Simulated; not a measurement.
Crystal: FeO.

```
CELL_PARAMETERS angstrom
3.04589 0.00000 0.00000
0.00000 3.04589 0.00000
0.00000 0.00000 5.46421
ATOMIC_POSITIONS crystal
Fe 0.50000 0.00000 0.50000
Fe 0.00000 0.50000 0.00000
O 0.50000 0.50000 0.25000
O 0.50000 0.50000 0.75000
```

The cell comes from a database or a generator and needn't be the stable form of this composition.

Base run:

* Program: an electronic-structure code
* Functional: PBEsol
* Potentials or basis: built-in PAW
* Cutoff: 420 eV (not typed: the program's choice for these potentials)
* k mesh: 9 × 9 × 5
* Occupations: fermi-dirac, width 0.05 eV
* Spin: no spin polarisation

Its results: band gap on the k mesh none (metal or under the smearing width); pressure -37.5 GPa.

Q: The run is repeated on the same cell with these changes: spin from no spin polarisation to collinear spin, antiferromagnetic start. What comes out?

A: Band gap on the k mesh none (metal or under the smearing width); pressure -18.4 GPa; net moment 0.00 μB per cell; site moments Fe +3.13, -3.13; O -0.00 μB.

Caveats: semilocal functionals often make such compounds metallic where correlation or magnetic order opens a gap, which also shifts bond lengths; the PAW data sets come from PBE, with cores solved anew for the run's functional, which leaves a small shift of forces and pressure; the pressure on the cell as given is tens of GPa (some runs).

Run times: of two timed runs behind this (PBEsol single point; inputs of 4 atoms), the shorter needed 0.84 s of wall time and the longer 3.9 s, on 2 threads of AMD EPYC 9R45 (Zen 5). Launch command: `dft run input.yaml --threads 2 --pin off --max-ram 5632MiB --backend cpu --events-out ev --progress --plain --runs-dir out`. The hosts were shared with other jobs. The program was a development build.
